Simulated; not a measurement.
A plane-wave DFT run (scalar-relativistic PAW potentials unless the input names others): input and command.

```yaml
crystal:
  lattice:
    - [2.4345460208, -1.4056291883, -0.0030575463]
    - [2.4345460208, 1.4056291883, -0.0030575463]
    - [-1.6108305385, 0.0, 4.6307751363]
  atoms:
    - { symbol: Ni, position: [0.0, 0.0, 0.0] }
    - { symbol: O, position: [0.7351629667, 0.7351629667, 0.2063115123] }
    - { symbol: O, position: [0.2648370333, 0.2648370333, 0.7936884877] }
basis:
  ecutwfc: 420
kpoints:
  mp_grid: { grid: [0, 12, 6] }
hamiltonian:
  xc: pbe
  dispersion: d3bj
  hubbard: { sites: [{ species: Ni, l: d, u_eff: 6.2 }] }
scf:
  occupations: { method: gaussian, width: 0.02 }
  max_iter: 60
output:
  forces: true
  eigenvalues: true
  stress: true
```

```bash
dft run input.yaml --threads 1 --pin off --max-ram 2560MiB --backend cpu --events-out ev --progress --plain --runs-dir out
```

Task: What will the program do with this input?

Result: The program refuses it, because of a mesh with a zero (kpoints.mp_grid.grid: [12, 12, 6] → [0, 12, 6]). With the sound run's settings it is accepted.

Abridged log:
```
Error: invalid value for `kpoints.mp_grid.grid`: each dimension must be in 1..=255
```